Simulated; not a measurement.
Si₃₁Se: course of a relaxation

Method: DFT PBE, scalar-relativistic, plane waves, PAW. Settings: 420 eV cutoff, 2×2×2 k-mesh, shifted by half a step, Gaussian smearing of 0.01 eV, collinear spin.

What was changed: Se on a Si site (Wyckoff letter a), charge +1, atoms relaxed at the host's cell.

In a supercell of 32 atoms the defect feels its periodic images.

Command:

```bash
dft run input.yaml --threads 4 --pin off --max-ram 8192MiB --backend cpu --events-out ev --progress --plain --runs-dir out
```

Input:

```yaml
crystal:
  lattice:
    - [5.4700937543, 5.4700937543, -5.4700937543]
    - [-5.4700937543, 5.4700937543, 5.4700937543]
    - [5.4700937543, -5.4700937543, 5.4700937543]
  atoms:
    - { symbol: Se, position: [0.4999666291, 0.7498388259, 1.0044291663], spin: 0.2 }
    - { symbol: Si, position: [0.2468491798, 0.7496278007, 0.2500278302] }
    - { symbol: Si, position: [0.0001418175, 0.7496331263, 0.5004277279] }
    - { symbol: Si, position: [0.5001351072, 0.9992421714, 0.7470887619] }
    - { symbol: Si, position: [0.749782927, 0.7496360779, 0.7470988988] }
    - { symbol: Si, position: [0.2468613476, 0.9992456978, 1.0004365396] }
    - { symbol: Si, position: [0.0030719627, 0.0029368085, 0.2537252173] }
    - { symbol: Si, position: [0.5001503544, 0.2496405899, 0.5004409064] }
    - { symbol: Si, position: [0.7534561822, 0.0029449011, 0.5033416147] }
    - { symbol: Si, position: [0.250538857, 0.2467115541, 0.7508106083] }
    - { symbol: Si, position: [0.000145599, 0.2496279759, 0.0004308273] }
    - { symbol: Si, position: [0.5001326662, 0.496310159, 0.2500258151] }
    - { symbol: Si, position: [0.753461551, 0.2525470428, 0.2537213471] }
    - { symbol: Si, position: [0.2505393459, 0.5000345595, 0.4975071115] }
    - { symbol: Si, position: [-0.0027843283, 0.5000035084, 0.7507999616] }
    - { symbol: Si, position: [0.749773468, 0.4963447362, 0.0004397316] }
    - { symbol: Si, position: [0.2309490845, 0.4800569554, 0.7327449552], spin: 0.2 }
    - { symbol: Si, position: [-8.4591e-05, 0.4987777844, 0.0004252403] }
    - { symbol: Si, position: [0.7509974219, 0.5002477477, 0.2512807914] }
    - { symbol: Si, position: [0.2492753129, 0.7496304872, 0.5001662696] }
    - { symbol: Si, position: [0.5001492946, 0.4987838414, 0.5001899996] }
    - { symbol: Si, position: [-5.64912e-05, 0.7496328909, 0.7495803684] }
    - { symbol: Si, position: [0.7674714939, 0.7483538733, -0.0049226567], spin: 0.2 }
    - { symbol: Si, position: [0.2507777075, 0.0004884239, 0.2512905878] }
    - { symbol: Si, position: [0.5039002559, 0.7494221369, 0.2747887275], spin: 0.2 }
    - { symbol: Si, position: [0.0003833147, -0.0009849585, 0.500652573] }
    - { symbol: Si, position: [0.7509995422, 0.0004858441, 0.7510385798] }
    - { symbol: Si, position: [0.2492804023, 0.2493820263, 0.0004167265] }
    - { symbol: Si, position: [0.4999666863, 0.0169503365, -0.0009167231], spin: 0.2 }
    - { symbol: Si, position: [0.0003959672, 0.2498695442, 0.2498203954] }
    - { symbol: Si, position: [0.7495107559, 0.2498610273, 0.5006436198] }
    - { symbol: Si, position: [0.5001613175, 0.2494165539, 0.7495924925] }
  host:
    lattice:
      - [0.0, 2.7350468771, 2.7350468771]
      - [2.7350468771, 0.0, 2.7350468771]
      - [2.7350468771, 2.7350468771, 0.0]
    atoms:
      - { symbol: Si, position: [0.75, 0.75, 0.75] }
      - { symbol: Si, position: [0.5, 0.5, 0.5] }
total_charge: 1
basis:
  ecutwfc: 420
  xc_grid: 2
kpoints:
  mp_grid: { grid: [2, 2, 2], shift: [0.5, 0.5, 0.5] }
hamiltonian:
  xc: pbe
scf:
  occupations: { method: gaussian, width: 0.01 }
output:
  forces: true
  stress: false
  eigenvalues: true
  populations: true
  charged_corrections:
    defect_position: [0.5, 0.75, 1.0]
    epsilon: [[12.9823, 0.0, 0.0], [0.0, 12.9823, 0.0], [0.0, 0.0, 12.9823]]
  write_density: true
  write_potential: true
  elf: true
  volumetric_format: npy
magnetization:
  spin_polarized: true
relax:
  adjacent_minimum: "off"
  f_tol: 0.025
  max_steps: 45
```

F is the free energy.

Steps:

```tsv
step	F − F(1) (eV)	largest force component (eV/Å)
1	0.0000	0.549
2	-0.0395	0.129
3	-0.0429	0.002
4	-0.0429	0.002
```

Relaxed structure:

```xyz
32
Lattice="5.4701 5.4701 -5.4701 -5.4701 5.4701 5.4701 5.4701 -5.4701 5.4701" Properties=species:S:1:pos:R:3 pbc="T T T"
Se    4.1091    1.3632    6.8366
Si   -1.3871    4.0831    4.1168
Si   -1.3606    1.3625    6.8374
Si    1.3590    4.1128    6.8105
Si    4.0826    4.1132    4.0868
Si    1.3597    1.3370    9.5872
Si    1.3894   -1.3571    1.3929
Si    4.1097    1.3630    1.3673
Si    6.8589    1.3893   -1.3532
Si    4.1354   -1.3870    4.0866
Si   -1.3606    1.3627    1.3666
Si    1.3888    4.0828    1.3404
Si    4.1353    4.1132   -1.3535
Si    1.3590    1.3895    4.0871
Si    1.3593   -1.3872    6.8630
Si    1.3897    6.8070   -1.3829
Si    2.6474   -0.0987    5.3751
Si   -2.7253    2.7241    2.7313
Si    2.7481    5.4682    0.0025
Si   -0.0001    2.7276    5.4723
Si    2.7443    2.7277    2.7280
Si    0.0008   -0.0019    8.2021
Si    0.1009    8.2952   -0.0953
Si    2.7450   -0.0015    0.0058
Si    0.1011    5.3711    2.8288
Si    2.7479   -2.7427    2.7315
Si    8.2142    0.0020    0.0020
Si    0.0036    2.7240    0.0018
Si    2.6475    2.8248   -2.6418
Si    0.0042    0.0017    2.7315
Si    5.4736    2.7279    0.0057
Si    5.4745   -0.0017    2.7283
```

The run converged. Time: 2.7 min on 4 threads of Intel(R) Xeon(R) Processor @ 2.10GHz (Emerald Rapids), with other jobs on the host, peak memory 1.8 GiB.